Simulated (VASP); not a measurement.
Crystal: Ni3Sn4.

```
CELL_PARAMETERS angstrom
6.10700 -2.03000 0.00000
6.10700 2.03000 0.00000
-1.35078 0.00000 5.04117
ATOMIC_POSITIONS crystal
Ni 0.00000 0.00000 0.00000
Ni 0.21470 0.21470 0.33690
Ni 0.78530 0.78530 0.66310
Sn 0.17180 0.17180 0.81230
Sn 0.82820 0.82820 0.18770
Sn 0.42860 0.42860 0.68640
Sn 0.57140 0.57140 0.31360
```

```yaml
Program: VASP 6.6.1
Task: relaxation of cell and atoms
Functional: PBEsol
Potentials_or_basis: VASP PAW PBE potentials, release 64 (Ni, Sn_d)
Cutoff: 600 eV
k_mesh: 10 × 10 × 8
Occupations: methfessel-paxton, width 0.1 eV
Spin: no spin polarisation
```

At the start: pressure -2.5 GPa; volume 17.86 Å³/atom.

Question: Where does the relaxation end?

Answer: Over 10 steps the energy falls by 3.5 meV/atom and the volume is 17.46 Å³/atom (-2.2 %); space group C2/m (No. 12, to 0.05 Å).

The path:
| step | energy change (eV) | largest force (eV/Å) | pressure (GPa) | volume (Å³) |
| --- | --- | --- | --- | --- |
| 1 | 0.0000 | 0.1631 | -2.51 | 124.99 |
| 2 | -0.0062 | 0.0774 | 2.35 | 120.01 |
| 3 | -0.0223 | 0.0743 | 0.06 | 122.27 |
| 4 | -0.0232 | 0.0452 | -0.02 | 122.30 |
| 5 | -0.0236 | 0.0475 | -0.04 | 122.32 |
| 6 | -0.0242 | 0.0363 | 0.04 | 122.25 |
| 7 | -0.0244 | 0.0221 | 0.13 | 122.15 |
| 8 | -0.0245 | 0.0163 | -0.09 | 122.42 |
| 9 | -0.0245 | 0.0111 | -0.05 | 122.33 |
| 10 | -0.0246 | 0.0073 | 0.02 | 122.25 |

Final structure:
```cif
data_structure
_symmetry_space_group_name_H-M 'P 1'
_symmetry_Int_Tables_number 1
_cell_length_a 6.3868
_cell_length_b 6.3868
_cell_length_c 5.1862
_cell_angle_alpha 104.583
_cell_angle_beta 104.583
_cell_angle_gamma 36.826
_cell_volume 122.25
loop_
_atom_site_label
_atom_site_type_symbol
_atom_site_fract_x
_atom_site_fract_y
_atom_site_fract_z
_atom_site_occupancy
Ni1 Ni 0.00000 0.00000 0.00000 1
Ni2 Ni 0.21585 0.21585 0.33555 1
Ni3 Ni 0.78415 0.78415 0.66445 1
Sn1 Sn 0.17113 0.17113 0.81070 1
Sn2 Sn 0.82887 0.82887 0.18930 1
Sn3 Sn 0.42740 0.42740 0.68699 1
Sn4 Sn 0.57260 0.57260 0.31301 1
```

Caveat: the PAW data sets were made with another functional, which shifts forces and pressure a little.

Cost: the PBEsol cell relaxation behind this (7 atoms in its input) took 52 min of wall time on 4 MPI ranks of Intel Xeon 6975P-C (Granite Rapids). Launch command: `mpirun -np 4 vasp_std > vasp.out`. The host was shared with other jobs, which can slow a run.
